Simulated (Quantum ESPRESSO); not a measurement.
# AlP (F-43m) in Quantum ESPRESSO: a series of runs

Runs on AlP. Level: LDA. Tasks: band structure, single point, equation of state.

Everything below comes from runs of Quantum ESPRESSO 7.5. Logs are shortened: lines on timing, memory, paths and dates and some standing lists are left out, and cuts for length are marked.

**What was measured.**

From a printed reference work, data compilation, for a bulk crystal of AlP at 4.2 K: band gap 2.505 eV (indirect).

The results are compared with them further down.

## 1. The structure

It takes space group F-43m (No. 216, cubic). The conventional cell has a = 5.451 Å, b = 5.451 Å, c = 5.451 Å, α = 90.00°, β = 90.00°, γ = 90.00°. P (site symmetry -43m) is surrounded by 4 Al at 2.36 Å. Al (site symmetry -43m) has 4 P at 2.36 Å as nearest neighbours.

## 2. Band structure, LDA

Contents of pw.in:

```
&CONTROL
  calculation = 'scf'
  prefix = 'pwscf'
  outdir = './tmp'
  pseudo_dir = './pseudo'
  tprnfor = .true.
  tstress = .true.
  disk_io = 'low'
/
&SYSTEM
  ibrav = 0
  nat = 2
  ntyp = 2
  ecutwfc = 48
  nbnd = 9
  occupations = 'smearing'
  smearing = 'fd'
  degauss = 0.00367493
/
&ELECTRONS
  conv_thr = 4d-10
  electron_maxstep = 120
  mixing_beta = 0.5
/
ATOMIC_SPECIES
P     30.9738 P.upf
Al    26.9815 Al.upf
CELL_PARAMETERS angstrom
   0.0000000000    2.7255000000    2.7255000000
   2.7255000000    0.0000000000    2.7255000000
   2.7255000000    2.7255000000    0.0000000000
ATOMIC_POSITIONS crystal
P      0.7500000000    0.7500000000    0.7500000000
Al     0.0000000000    0.0000000000    0.0000000000
K_POINTS automatic
8 8 8 0 0 0
```

Contents of bands.in:

```
&CONTROL
  calculation = 'bands'
  prefix = 'pwscf'
  outdir = './tmp'
  pseudo_dir = './pseudo'
  disk_io = 'low'
  verbosity = 'high'
/
&SYSTEM
  ibrav = 0
  nat = 2
  ntyp = 2
  ecutwfc = 48
  nbnd = 9
  occupations = 'smearing'
  smearing = 'fd'
  degauss = 0.00367493
/
&ELECTRONS
  conv_thr = 1d-08
  electron_maxstep = 120
  mixing_beta = 0.5
  diago_full_acc = .true.
/
ATOMIC_SPECIES
P     30.9738 P.upf
Al    26.9815 Al.upf
CELL_PARAMETERS angstrom
   0.0000000000    2.7255000000    2.7255000000
   2.7255000000    0.0000000000    2.7255000000
   2.7255000000    2.7255000000    0.0000000000
ATOMIC_POSITIONS crystal
P      0.7500000000    0.7500000000    0.7500000000
Al     0.0000000000    0.0000000000    0.0000000000
K_POINTS crystal
60
 0.0000000000  0.0000000000  0.0000000000 1
 0.0625000000  0.0000000000  0.0625000000 1
 0.1250000000  0.0000000000  0.1250000000 1
 0.1875000000  0.0000000000  0.1875000000 1
 0.2500000000  0.0000000000  0.2500000000 1
 0.3125000000  0.0000000000  0.3125000000 1
 0.3750000000  0.0000000000  0.3750000000 1
 0.4375000000  0.0000000000  0.4375000000 1
 0.5000000000  0.0000000000  0.5000000000 1
 0.5000000000  0.0625000000  0.5625000000 1
 0.5000000000  0.1250000000  0.6250000000 1
 0.5000000000  0.1875000000  0.6875000000 1
 0.5000000000  0.2500000000  0.7500000000 1
 0.4375000000  0.3125000000  0.7500000000 1
 0.3750000000  0.3750000000  0.7500000000 1
 0.3375000000  0.3375000000  0.6750000000 1
 0.3000000000  0.3000000000  0.6000000000 1
 0.2625000000  0.2625000000  0.5250000000 1
 0.2250000000  0.2250000000  0.4500000000 1
 0.1875000000  0.1875000000  0.3750000000 1
 0.1500000000  0.1500000000  0.3000000000 1
 0.1125000000  0.1125000000  0.2250000000 1
 0.0750000000  0.0750000000  0.1500000000 1
 0.0375000000  0.0375000000  0.0750000000 1
 0.0000000000  0.0000000000  0.0000000000 1
 0.0625000000  0.0625000000  0.0625000000 1
 0.1250000000  0.1250000000  0.1250000000 1
 0.1875000000  0.1875000000  0.1875000000 1
 0.2500000000  0.2500000000  0.2500000000 1
 0.3125000000  0.3125000000  0.3125000000 1
 0.3750000000  0.3750000000  0.3750000000 1
 0.4375000000  0.4375000000  0.4375000000 1
 0.5000000000  0.5000000000  0.5000000000 1
 0.5250000000  0.4500000000  0.5250000000 1
 0.5500000000  0.4000000000  0.5500000000 1
 0.5750000000  0.3500000000  0.5750000000 1
 0.6000000000  0.3000000000  0.6000000000 1
 0.6250000000  0.2500000000  0.6250000000 1
 0.5833333333  0.2500000000  0.6666666667 1
 0.5416666667  0.2500000000  0.7083333333 1
 0.5000000000  0.2500000000  0.7500000000 1
 0.5000000000  0.2857142857  0.7142857143 1
 0.5000000000  0.3214285714  0.6785714286 1
 0.5000000000  0.3571428571  0.6428571429 1
 0.5000000000  0.3928571429  0.6071428571 1
 0.5000000000  0.4285714286  0.5714285714 1
 0.5000000000  0.4642857143  0.5357142857 1
 0.5000000000  0.5000000000  0.5000000000 1
 0.4821428571  0.4821428571  0.5357142857 1
 0.4642857143  0.4642857143  0.5714285714 1
 0.4464285714  0.4464285714  0.6071428571 1
 0.4285714286  0.4285714286  0.6428571429 1
 0.4107142857  0.4107142857  0.6785714286 1
 0.3928571429  0.3928571429  0.7142857143 1
 0.3750000000  0.3750000000  0.7500000000 1
 0.6250000000  0.2500000000  0.6250000000 1
 0.5937500000  0.1875000000  0.5937500000 1
 0.5625000000  0.1250000000  0.5625000000 1
 0.5312500000  0.0625000000  0.5312500000 1
 0.5000000000  0.0000000000  0.5000000000 1
```

Potentials or basis: PseudoDojo 0.4.1 SR LDA standard.

Command:

```sh
$ OMP_NUM_THREADS=1 pw.x -in pw.in > pw.out
$ OMP_NUM_THREADS=1 pw.x -in bands.in > bands.out
```

pw.out:

```text
This program is part of the open-source Quantum ESPRESSO suite
     for quantum simulation of materials; please cite
[... 9 lines left out ...]
     --------------------
     sticks:   dense  smooth     PW     G-vecs:    dense   smooth      PW
     Sum         703     703    211                12339    12339    2085

     Using Slab Decomposition

     bravais-lattice index     =            0
     lattice parameter (alat)  =       7.2838  a.u.
     unit-cell volume          =     273.2531 (a.u.)^3
     number of atoms/cell      =            2
     number of atomic types    =            2
     number of electrons       =         8.00
     number of Kohn-Sham states=            9
     kinetic-energy cutoff     =      48.0000  Ry
     charge density cutoff     =     192.0000  Ry
     scf convergence threshold =      4.0E-10
     mixing beta               =       0.5000
     number of iterations used =            8  plain     mixing
     Exchange-correlation= SLA  PW   NOGX NOGC
                           (   1   4   0   0   0   0   0)

     celldm(1)=   7.283834  celldm(2)=   0.000000  celldm(3)=   0.000000
     celldm(4)=   0.000000  celldm(5)=   0.000000  celldm(6)=   0.000000

     crystal axes: (cart. coord. in units of alat)
               a(1) = (   0.000000   0.707107   0.707107 )
               a(2) = (   0.707107   0.000000   0.707107 )
               a(3) = (   0.707107   0.707107   0.000000 )

     reciprocal axes: (cart. coord. in units 2 pi/alat)
               b(1) = ( -0.707107  0.707107  0.707107 )
               b(2) = (  0.707107 -0.707107  0.707107 )
               b(3) = (  0.707107  0.707107 -0.707107 )

     PseudoPot. # 1 for P  read from file:
     P.upf
     Pseudo is Norm-conserving + core correction, Zval =  5.0
     Generated using ONCVPSP code by D. R. Hamann
     Using radial grid of 1298 points,  6 beta functions with:
                l(1) =   0
                l(2) =   0
                l(3) =   1
                l(4) =   1
                l(5) =   2
                l(6) =   2

     PseudoPot. # 2 for Al read from file:
     Al.upf
     Pseudo is Norm-conserving + core correction, Zval =  3.0
     Generated using ONCVPSP code by D. R. Hamann
     Using radial grid of 1854 points,  6 beta functions with:
                l(1) =   0
                l(2) =   0
                l(3) =   1
                l(4) =   1
                l(5) =   2
                l(6) =   2

     atomic species   valence    mass     pseudopotential
     P                 5.00    30.97380     P ( 1.00)
     Al                3.00    26.98150     Al( 1.00)

     24 Sym. Ops. (no inversion) found

   Cartesian axes

     site n.     atom                  positions (alat units)
         1        P      tau(   1) = (   1.0606602   1.0606602   1.0606602  )
         2        Al     tau(   2) = (   0.0000000   0.0000000   0.0000000  )

     number of k points=    29  Fermi-Dirac smearing, width (Ry)=  0.0037
                       cart. coord. in units 2pi/alat
        k(    1) = (   0.0000000   0.0000000   0.0000000), wk =   0.0039062
        k(    2) = (   0.0883883   0.0883883  -0.0883883), wk =   0.0312500
        k(    3) = (   0.1767767   0.1767767  -0.1767767), wk =   0.0312500
        k(    4) = (   0.2651650   0.2651650  -0.2651650), wk =   0.0312500
        k(    5) = (  -0.3535534  -0.3535534   0.3535534), wk =   0.0156250
        k(    6) = (   0.1767767   0.0000000   0.0000000), wk =   0.0234375
[... 21 lines left out ...]
        k(   28) = (  -0.7071068   0.1767767  -0.0000000), wk =   0.0468750
        k(   29) = (  -0.7071068   0.3535534   0.0000000), wk =   0.0234375

     Dense  grid:    12339 G-vectors     FFT dimensions: (  36,  36,  36)

     Initial potential from superposition of free atoms

     starting charge       7.9977, renormalised to       8.0000
     Starting wfcs are    8 randomized atomic wfcs +    1 random wfcs

     Self-consistent Calculation

     iteration #  1     ecut=    48.00 Ry     beta= 0.50
     Davidson diagonalization with overlap
     ethr =  1.00E-02,  avg # of iterations =  6.7

     total energy              =     -18.71050731 Ry
     estimated scf accuracy    <       0.09512242 Ry

     iteration #  2     ecut=    48.00 Ry     beta= 0.50
     Davidson diagonalization with overlap
     ethr =  1.19E-03,  avg # of iterations =  1.8

     total energy              =     -18.72406116 Ry
     estimated scf accuracy    <       0.00706146 Ry

     iteration #  3     ecut=    48.00 Ry     beta= 0.50
     Davidson diagonalization with overlap
     ethr =  8.83E-05,  avg # of iterations =  3.9

     total energy              =     -18.72420475 Ry
     estimated scf accuracy    <       0.00125133 Ry

     iteration #  4     ecut=    48.00 Ry     beta= 0.50
     Davidson diagonalization with overlap
     ethr =  1.56E-05,  avg # of iterations =  3.2

     total energy              =     -18.72428463 Ry
     estimated scf accuracy    <       0.00001240 Ry

     iteration #  5     ecut=    48.00 Ry     beta= 0.50
     Davidson diagonalization with overlap
     ethr =  1.55E-07,  avg # of iterations =  3.7

     total energy              =     -18.72429318 Ry
     estimated scf accuracy    <       0.00000402 Ry

     iteration #  6     ecut=    48.00 Ry     beta= 0.50
     Davidson diagonalization with overlap
     ethr =  5.03E-08,  avg # of iterations =  1.3

     total energy              =     -18.72429373 Ry
     estimated scf accuracy    <       0.00000002 Ry

     iteration #  7     ecut=    48.00 Ry     beta= 0.50
     Davidson diagonalization with overlap
     ethr =  1.92E-10,  avg # of iterations =  4.0

     total energy              =     -18.72429377 Ry
     estimated scf accuracy    <       0.00000002 Ry

     iteration #  8     ecut=    48.00 Ry     beta= 0.50
     Davidson diagonalization with overlap
     ethr =  1.92E-10,  avg # of iterations =  1.9

     End of self-consistent calculation

          k = 0.0000 0.0000 0.0000 (  1471 PWs)   bands (ev):

    -6.6563   4.8853   4.8853   4.8853   8.0166   9.3679   9.3679   9.3679
    13.6942

          k = 0.0884 0.0884-0.0884 (  1516 PWs)   bands (ev):

    -6.4823   3.6344   4.7347   4.7347   8.4588   9.6526   9.6526   9.8703
    13.1878

          k = 0.1768 0.1768-0.1768 (  1531 PWs)   bands (ev):

    -5.9918   1.6647   4.4370   4.4370   8.0796   9.9592   9.9592  11.6843
    13.1529

          k = 0.2652 0.2652-0.2652 (  1516 PWs)   bands (ev):

    -5.3298   0.0067   4.1999   4.1999   7.6990   9.7699   9.7699  12.8900
    14.5366

          k =-0.3536-0.3536 0.3536 (  1538 PWs)   bands (ev):

    -4.9520  -0.7154   4.1140   4.1140   7.5621   9.6266   9.6266  12.9790
    16.4989

          k = 0.1768 0.0000 0.0000 (  1515 PWs)   bands (ev):

    -6.4239   3.7464   4.4047   4.4047   8.7351   9.1406  10.1584  10.1584
    12.2489

          k = 0.2652 0.0884-0.0884 (  1527 PWs)   bands (ev):

    -6.0366   2.2291   4.0323   4.0981   8.5060   9.5578  10.5740  10.7500
    12.6379

          k = 0.3536 0.1768-0.1768 (  1533 PWs)   bands (ev):

    -5.4155   0.5531   3.6469   3.8222   8.2782   9.6835  10.6507  11.2289
    14.3208

          k =-0.2652-0.4419 0.4419 (  1535 PWs)   bands (ev):

    -4.8842  -0.5010   3.2717   3.8410   8.1811   9.4813  10.2824  12.8667
    14.7653

          k =-0.1768-0.3536 0.3536 (  1528 PWs)   bands (ev):

    -5.0173  -0.2568   3.1197   4.0729   8.3457   9.5870  10.1161  12.9913
    14.0769

          k =-0.0884-0.2652 0.2652 (  1531 PWs)   bands (ev):

    -5.6400   1.0774   3.2697   4.4335   8.7134   9.9146  10.1179  11.5505
    12.4367

          k = 0.0000-0.1768 0.1768 (  1512 PWs)   bands (ev):

    -6.2013   2.6626   3.8555   4.7399   9.0198   9.4997   9.8010  10.8218
    12.2638

          k = 0.3536 0.0000 0.0000 (  1523 PWs)   bands (ev):

    -5.7633   1.9558   3.5786   3.5786   7.6301   8.8577  11.8879  11.8879
    12.7429

          k = 0.4419 0.0884-0.0884 (  1537 PWs)   bands (ev):

    -5.2373   0.8662   2.9599   3.3136   7.5242   8.7641  11.8437  12.3054
    14.8300

          k =-0.1768-0.5303 0.5303 (  1533 PWs)   bands (ev):

    -4.6865  -0.0737   2.1763   3.3176   7.5581  10.0959  11.6701  11.9343
    15.5588

          k =-0.0884-0.4419 0.4419 (  1532 PWs)   bands (ev):

    -4.5989  -0.1795   1.7383   3.5860   7.8934  10.9293  11.5261  12.4506
    14.1818

          k = 0.0000-0.3536 0.3536 (  1538 PWs)   bands (ev):

    -5.0781   0.4910   2.0065   4.0335   8.5487  10.8635  11.0157  11.3819
    12.4515

          k = 0.5303-0.0000 0.0000 (  1536 PWs)   bands (ev):

    -4.8428   0.3230   2.9718   2.9718   6.7110   7.6259  13.9603  13.9603
    15.1861

          k =-0.0884-0.6187 0.6187 (  1540 PWs)   bands (ev):

    -4.4206  -0.2115   2.2561   2.9062   6.8090   8.0559  14.0376  14.1177
    16.0474

          k = 0.0000-0.5303 0.5303 (  1528 PWs)   bands (ev):

    -4.3097  -0.1960   1.4042   3.1313   7.1942   9.9006  13.2684  13.5137
    14.1005

          k =-0.7071 0.0000 0.0000 (  1572 PWs)   bands (ev):

    -4.2793  -0.4845   2.7570   2.7570   6.3302   7.2239  15.8057  15.8057
    16.7418

          k = 0.3536 0.1768 0.0000 (  1539 PWs)   bands (ev):

    -5.5762   1.3429   2.9550   3.9570   8.6387   9.6121  10.2307  11.6126
    13.1502

          k =-0.2652-0.4419 0.6187 (  1529 PWs)   bands (ev):

    -4.9690   0.2195   2.3811   3.5673   8.7398   9.5757  10.8273  11.9073
    14.2724

          k =-0.1768-0.3536 0.5303 (  1536 PWs)   bands (ev):

    -4.6345  -0.3496   2.2453   3.3772   8.7392   9.3046  11.6965  12.4913
    13.7721

          k =-0.1768-0.5303 0.7071 (  1543 PWs)   bands (ev):

    -4.7356   0.2297   2.3401   2.8625   7.7744   8.6871  11.6554  13.9045
    14.9722

          k =-0.0884-0.4419 0.6187 (  1541 PWs)   bands (ev):

    -4.3705  -0.1230   1.6440   2.6910   8.1695  10.0382  11.2882  13.1683
    14.3461

          k = 0.0000-0.3536 0.5303 (  1540 PWs)   bands (ev):

    -4.4972   0.0135   1.4877   3.0212   8.6363  10.4099  11.0310  12.7493
    13.8773

          k =-0.7071 0.1768-0.0000 (  1542 PWs)   bands (ev):

    -4.2537  -0.3165   2.1931   2.3395   7.4277   8.3615  13.4343  13.8057
    15.9608

          k =-0.7071 0.3536 0.0000 (  1540 PWs)   bands (ev):

    -4.2275  -0.0874   1.6579   2.0181   9.1157  10.7467  10.9099  11.1573
    16.0196

     the Fermi energy is     5.6176 ev

!    total energy              =     -18.72429378 Ry
     estimated scf accuracy    <          5.6E-11 Ry
     smearing contrib. (-TS)   =      -0.00000000 Ry
     internal energy E=F+TS    =     -18.72429377 Ry

     The total energy is F=E-TS. E is the sum of the following terms:
     one-electron contribution =       3.26460942 Ry
     hartree contribution      =       1.82574371 Ry
     xc contribution           =      -6.34593635 Ry
     ewald contribution        =     -17.46871055 Ry

     convergence has been achieved in   8 iterations

     Forces acting on atoms (cartesian axes, Ry/au):

     atom    1 type  1   force =     0.00000000   -0.00000000   -0.00000000
     atom    2 type  2   force =    -0.00000000    0.00000000    0.00000000

     Total force =     0.000000     Total SCF correction =     0.000000

     Computing stress (Cartesian axis) and pressure

          total   stress  (Ry/bohr**3)                   (kbar)     P=      -11.76
  -0.00007994  -0.00000000  -0.00000000          -11.76       -0.00       -0.00
  -0.00000000  -0.00007994   0.00000000           -0.00      -11.76        0.00
  -0.00000000   0.00000000  -0.00007994           -0.00        0.00      -11.76

=------------------------------------------------------------------------------=
   JOB DONE.
=------------------------------------------------------------------------------=
```

It took 22 s on 1 thread of Arm Neoverse V1, shared host; peak memory 0.09 GiB.

Results:

- Free energy: -254.7570 eV
- Pressure: -1.2 GPa
- Band gap on the k mesh: 1.44 eV, indirect (least direct gap 3.13 eV)
- Band gap along the path: 1.44 eV, indirect (least direct gap 3.13 eV)

Levels at the corners of the path, in eV from the valence-band top:
```tsv
point	band 1	band 2	band 3	band 4	band 5	band 6	band 7	band 8
Γ	-11.54	0.00	0.00	0.00	3.13	4.48	4.48	4.48
X	-9.16	-5.37	-2.13	-2.13	1.44	2.34	10.92	10.92
W	-9.11	-4.97	-3.23	-2.87	4.23	5.86	6.02	6.27
K	-9.20	-5.08	-3.48	-1.75	2.31	5.02	8.38	8.63
Γ	-11.54	0.00	0.00	0.00	3.13	4.48	4.48	4.48
L	-9.84	-5.60	-0.77	-0.77	2.68	4.74	4.74	8.09
U	-9.20	-5.08	-3.48	-1.75	2.31	5.02	8.38	8.63
W	-9.11	-4.97	-3.23	-2.87	4.23	5.86	6.02	6.27
L	-9.84	-5.60	-0.77	-0.77	2.68	4.74	4.74	8.09
K	-9.20	-5.08	-3.48	-1.75	2.31	5.02	8.38	8.63
U	-9.20	-5.08	-3.48	-1.75	2.31	5.02	8.38	8.63
X	-9.16	-5.37	-2.13	-2.13	1.44	2.34	10.92	10.92
```

(Part 1 of 2 ends here.)
